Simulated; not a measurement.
TiPd: computed properties

All numbers below come from an electronic-structure code, DFT r2SCAN, scalar-relativistic, plane waves, PAW.

Settings: cutoff 500 eV, Γ-centred mesh 14×14×14 on the computed 2-atom cell, Gaussian smearing of 0.10 eV; no spin polarisation.

The structure is relaxed at this level of theory with its symmetry kept. Whether it is the stable form of this composition wasn't checked.

```
Ti Pd
1.0
     3.15539    0.00000    0.00000
     0.00000    3.15539    0.00000
     0.00000    0.00000    3.15539
Ti Pd
1 1
Cartesian
  1.5777 1.5777 1.5777
  0.0000 0.0000 0.0000
```

Formation energy from the elements' standard states (uncorrected)?

-0.459 eV/atom.

Density of states at the Fermi level?

2.85 states/eV per cell.

Löwdin character within 0.5 eV of the Fermi level?

Ti 3d 76 %, Pd 4d 13 %, unprojected 9 %.

Bulk modulus?

164 GPa.

Its pressure derivative?

4.4.

Bader charges (e)?

Ti (1 in the cell) 1.43, Pd (1 in the cell) -1.43.

Run times: 8 of the runs behind this took 6.5 to 37 s of wall time each (median 11 s), on 1 to 4 threads of Arm Neoverse V2 (where recorded). Some hosts were shared with other jobs. The program was a development build.
